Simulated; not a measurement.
Something may be wrong with this calculation of HfS2.

File input.yaml:

```yaml
crystal:
  lattice:
    - [3.63966418, 0.0, 0.0]
    - [-1.81983209, 3.1520416411, 0.0]
    - [0.0, 0.0, 6.05556247]
  atoms:
    - { symbol: Hf, position_ang: [0.0, 0.0, 0.0] }
    - { symbol: S, position_ang: [-2.0e-10, 2.1013610942, 1.4294031071] }
    - { symbol: S, position_ang: [1.8198320902, 1.0506805469, 4.6261593629] }
kpoints:
  mp_grid: { grid: [8, 8, 5] }
scf:
  occupations: { method: fixed }
  max_iter: 50
hamiltonian:
  xc: pbe
  dispersion: d4
  pseudopotentials: { kind: all_electron, datasets: crystal }
  hubbard: { sites: [{ species: Hf, l: d, u_eff: -5.0 }] }
output:
  forces: true
  stress: true
relax:
  f_tol: 0.01
  max_steps: 60
  cell: {}
```

Potentials or basis: all-electron PAW datasets made for the crystal.

Command:

```sh
$ dft run input.yaml --threads 2 --pin off --max-ram 6144MiB --backend cpu --events-out ev --progress --plain --runs-dir out
```

Output:

```text
Error: 2 input errors — fix all and re-run
  2. hamiltonian.pseudopotentials.datasets: crystal with hamiltonian.hubbard without hamiltonian.hubbard.projectors: augmentation-sphere — beside datasets made for the crystal a Hubbard term projects on shells inside the augmentation spheres: set hamiltonian.hubbard.projectors: augmentation-sphere, with a U that was fitted under it, at the same cutoff radius
```

Q: Diagnose the run.

A: The program refused the input. The input holds a flaw that was put in on purpose: an enormous or negative U (hamiltonian.hubbard = {"sites": [{"species": "Hf", "l": "d", "u_eff": -5.0}]}).

Cost: the PBE+D4 cell relaxation behind this (3 atoms in its input) lasted 0.23 s of wall time on 2 threads of AMD EPYC 9R14 (Zen 4), with a peak memory of 0.15 GiB. The host was shared with other jobs. The program was a development build.
